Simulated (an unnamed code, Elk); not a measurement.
# MgS: functional and spin–orbit coupling in an all-electron code

```
Mg S
1.0
     0.00000    2.60165    2.60165
     2.60165    0.00000    2.60165
     2.60165    2.60165    0.00000
Mg S
1 1
Direct
  0.00000 0.00000 0.00000
  0.50000 0.50000 0.50000
```

Atoms are numbered in the order listed.

The cell is COD entry 9008672, as deposited and not checked against the literature; nothing was relaxed.

Method: Elk 11.2.3 with local patches, DFT, PBE, all-electron APW+lo, Dirac cores, scalar-relativistic bands.

Numerical set-up: a Γ-centred 8×8×8 k mesh, Fermi–Dirac smearing of 0.0272 eV, R·Kmax = 8 on the mean sphere radius, lmax = 10, no spin polarisation; local orbitals for empty d or f shells were added to the species files; the unnamed code's LAPW agrees with Elk's plain run of this crystal within 0.15 eV in the gap (where the two part, Elk's levels and gaps are left out).

Sphere radii are held at Mg 2.20, S 2.20 bohr in all runs.

| run | gap on the k mesh (eV) | sphere charge Mg1 (e) | sphere charge S2 (e) |
| --- | --- | --- | --- |
| base (PBE) | 2.79 | 10.450 | 14.642 |
| functional LDA | 2.56 | 10.467 | 14.615 |
| spin-orbit coupling on | 2.76 | 10.450 | 14.642 |
| TB-mBJ exchange potential | ? | ? | ? |

(1) Give the missing entry: row "TB-mBJ exchange potential", column "sphere charge S2 (e)".

(2) What belongs in the row "TB-mBJ exchange potential", column "gap on the k mesh (eV)"?

(3) What belongs in the row "TB-mBJ exchange potential", column "sphere charge Mg1 (e)"?

## Answers

(1) 14.751.

(2) 4.00.

(3) 10.376.

Wall time of the runs with 2 atoms in the input: unnamed code, 5.9 s on one thread (processor not recorded). Some hosts were shared with other jobs. The unnamed code was a development build.
